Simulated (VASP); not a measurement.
The system is Sn4Pd.

```xyz
10
Lattice="3.2119 -5.7369 0.0000 3.2119 5.7369 0.0000 0.0000 0.0000 6.3855" Properties=species:S:1:pos:R:3 pbc="T T T"
Sn    5.3401   -1.4489    5.3007
Sn    1.0837    1.4489    5.3007
Sn    5.3401    1.4489    1.0849
Sn    1.0837   -1.4489    1.0849
Sn    4.2955    1.4489    4.2776
Sn    2.1282   -1.4489    4.2776
Sn    4.2955   -1.4489    2.1079
Sn    2.1282    1.4489    2.1079
Pd    3.2119    0.0000    0.0000
Pd    0.0000    0.0000    3.1928
```

Program: VASP 6.6.1. Alike in all runs: task band structure; cell as given; k mesh 8 × 8 × 6; cutoff (eV) 520; smearing methfessel-paxton 0.1 eV.

Order these runs on this cell by their pressure, lowest first.
A. level r2SCAN; potentials or basis VASP PAW PBE potentials, release 64 (Sn_d, Pd); spin off
B. level LDA; potentials or basis VASP PAW LDA potentials, release 64 (Sn_d, Pd); spin off
C. level PBE; potentials or basis VASP PAW PBE potentials, release 64 (Sn_d, Pd); spin SOC, no magnetisation

B (-2.0 GPa), A (1.9 GPa), C (3.9 GPa).

Caveats: the PAW data sets were made with another functional, which shifts forces and pressure a little (some runs).

Wall times with 10 atoms in the input: LDA band structure, 15 min; r2SCAN band structure, 50 min; PBE band structure with spin-orbit coupling, 63 min. They ran on 4 MPI ranks of AMD EPYC 9R45 (Zen 5). Launch command of the longest: `mpirun -np 4 vasp_ncl > vasp.out`. This isn't a like-for-like benchmark. The hosts were shared with other jobs.
